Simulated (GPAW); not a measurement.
Crystal: Sb.

```
CELL_PARAMETERS angstrom
-1.59487 1.55125 2.72767
1.54722 -1.56493 2.70791
1.61542 1.58547 -2.73561
ATOMIC_POSITIONS crystal
Sb 0.00000 0.00000 0.00000
```

This isn't the form of Sb at room conditions, which is rhombohedral.

The cell isn't the ideal one: cell sheared at random, sigma 0.01, atoms nudged by 0.01 Å.

```yaml
Program: GPAW 26.7.0
Task: relaxation of cell and atoms
Functional: PBE
Dispersion: D4
Potentials_or_basis: GPAW PAW data sets (gpaw-data 1.2.1)
Cutoff: 600 eV
Basis: pw
k_mesh: 8 × 8 × 10
Occupations: methfessel-paxton, width 0.1 eV
Spin: no spin polarisation
```

At the start: pressure -1.7 GPa; volume 26.96 Å³/atom.

Task: Where does the relaxation end?

Result: Over 17 steps the energy falls by 48.4 meV/atom and the volume is 26.40 Å³/atom (-2.1 %); space group C2/m (No. 12, to 0.05 Å).

Step by step:
| step | energy change (eV) | largest force (eV/Å) | pressure (GPa) | volume (Å³) |
| --- | --- | --- | --- | --- |
| 1 | 0.0000 | 0.0000 | -1.71 | 26.96 |
| 2 | -0.0064 | 0.0000 | -1.00 | 26.63 |
| 3 | 0.0465 | 0.0000 | 10.00 | 23.52 |
| 4 | -0.0219 | 0.0000 | 1.31 | 25.75 |
| 5 | -0.0248 | 0.0000 | 1.39 | 25.74 |
| 6 | -0.0465 | 0.0000 | 0.38 | 26.17 |
| 7 | -0.0467 | 0.0000 | 0.20 | 26.24 |
| 8 | -0.0470 | 0.0000 | -0.05 | 26.34 |
| 9 | -0.0473 | 0.0000 | -0.12 | 26.38 |
| 10 | -0.0475 | 0.0000 | -0.14 | 26.40 |
| 11 | -0.0477 | 0.0000 | -0.06 | 26.39 |
| 12 | -0.0479 | 0.0000 | 0.12 | 26.33 |
| 13 | -0.0482 | 0.0000 | 0.25 | 26.31 |
| 14 | -0.0483 | 0.0000 | 0.15 | 26.34 |
| 15 | -0.0484 | 0.0000 | -0.04 | 26.42 |
| 16 | -0.0483 | 0.0000 | -0.03 | 26.41 |
| 17 | -0.0484 | 0.0000 | 0.01 | 26.40 |

Final structure:
```
Sb
1.0
    -1.20146    1.58872    2.80191
     1.59054   -1.19874    2.80156
     1.50887    1.51092   -2.57693
Sb
1
Direct
  0.00000 0.00000 0.00000
```

Caveat: the real-space grid changes only in steps as the cell moves; this smearing can pin the Fermi level at a band edge; pairwise dispersion overbinds metals, which lowers pressure and volume.

The PBE+D4 cell relaxation behind this took 14 min on one thread of Arm Neoverse V1. The host was shared with other jobs.
